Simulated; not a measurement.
# AgF: strain energy, fitted

AgF, Fm-3m, a = 4.960 Å. The program: PBE+D3(BJ), PAW, 420 eV, Γ-centred 12×12×8 mesh on 4 atoms, Gaussian smearing 0.10 eV; no spin polarisation. Series: biaxial strain in the a-b plane, c and atoms relaxed; x is the strain in per cent. The axes a, b, c are those of the computed cell (3.507, 3.507, 4.960 Å), along [1 1 0], [-1 1 0], [0 0 1] of the cell named above. y is the free energy over the unstrained cell, V0 = 15.250 Å³/atom.

| x (%) | y (meV/atom) |
| --- | --- |
| -3.0 | ? |
| -2.0 | 2.55 |
| -1.0 | 0.49 |
| 0.0 | 0.00 |
| 1.0 | 0.49 |
| 2.0 | 2.02 |
| 3.0 | 4.47 |

Question: Fit y = c2 x² + c3 x³ to the other rows, turn c2 into a modulus, and predict the missing energy.

Answer: Least squares on the rows shown. y = 0.5739 x² − 0.02678 x³. In eV per unit strain² c2 is 5.739; M is the biaxial modulus (E = M V0 ε²): 5.739 × 160.2 / (15.250) = 60 GPa. With a term in x⁴ added, the coefficient of x² becomes 0.5384, 6 % less, which shows how far this figure hangs on the form. At x = -3.0 the fit asked for gives 5.89 meV/atom. The run gave 6.84 meV/atom, so the fit is 0.95 meV/atom too low, 14 % of the span of the series, against an rms of 0.07 meV/atom on the fitted rows. The row lies outside the fitted range. With a term in x⁴ added, a fit to the same known rows predicts 6.32 meV/atom, which recovers part of the miss; the known rows don't hold the rest.

Wall time of the runs with 4 atoms in the input, where recorded: PBE+D3(BJ) single point, 8.9 s; PBE+D3(BJ) cell relaxation (6 runs), 52 s to 1.8 min each. They ran on one thread (processor not recorded). The times give a sense of scale, and aren't a controlled comparison. The program was a development build.
